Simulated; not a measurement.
## Ti3AlC: relaxation of cell and atoms with RPBE

Ti3AlC:

```
Ti Al C
1.0
     4.16994    0.00000    0.00000
     0.00000    4.16994    0.00000
     0.00000    0.00000    4.16994
Ti Al C
3 1 1
Direct
  0.00000 0.50000 0.50000
  0.50000 0.00000 0.50000
  0.50000 0.50000 0.00000
  0.00000 0.00000 0.00000
  0.50000 0.50000 0.50000
```

The cell comes from a database or a generator and needn't be the stable form of this composition.

```yaml
Program: an electronic-structure code
Task: relaxation of cell and atoms
Functional: RPBE
Potentials_or_basis: built-in PAW
Cutoff: "420 eV (not typed: the program's choice for these potentials)"
k_mesh: 5 × 5 × 5
Occupations: fermi-dirac, width 0.05 eV
Spin: no spin polarisation
```

| Property | Result |
| --- | --- |
| Relaxed volume | 14.90 Å³/atom |
| Relaxed cell | a = 4.208 Å, b = 4.208 Å, c = 4.208 Å, α = 90.00°, β = 90.00°, γ = 90.00° |
| Space group after relaxing (to 0.05 Å) | Pm-3m (No. 221) |
| Energy gained by relaxing | 5.1 meV/atom |
| Ionic steps | 4 |
| Pressure after relaxing | 0.0 GPa |
| Band gap on the k mesh | none (metal or under the smearing width) |

Step by step:
```csv
step,energy change (eV),largest force (eV/Å),volume (Å³)
1,0.0000,0.0000,72.51
2,-0.0235,0.0000,74.78
3,-0.0241,0.0000,74.51
4,-0.0254,0.0000,74.51
```

Final structure:
```
Ti Al C
1.0
     4.20798    0.00000    0.00000
     0.00000    4.20798    0.00000
     0.00000    0.00000    4.20798
Ti Al C
3 1 1
Direct
  0.00000 0.50000 0.50000
  0.50000 0.00000 0.50000
  0.50000 0.50000 0.00000
  0.00000 0.00000 0.00000
  0.50000 0.50000 0.50000
```

Levels at points of the mesh, in eV from the Fermi level:
| k point | band 18 | band 19 | band 20 | band 21 | band 22 | band 23 | band 24 | band 25 | band 26 | band 27 |
| --- | --- | --- | --- | --- | --- | --- | --- | --- | --- | --- |
| (0.00, 0.00, 0.00) | -1.78 | -1.78 | -1.49 | -1.49 | -1.49 | 1.29 | 1.29 | 1.29 | 2.01 | 2.01 |

It took 2.7 s on 2 threads of Intel(R) Xeon(R) Platinum 8488C (Sapphire Rapids), with other jobs on the host, peak memory 0.42 GiB.

Caveat: the plane-wave basis is chosen anew once the cell has moved, so the energies of steps on either side of that aren't comparable; the PAW data sets come from PBE, with cores solved anew for the run's functional, which leaves a small shift of forces and pressure.
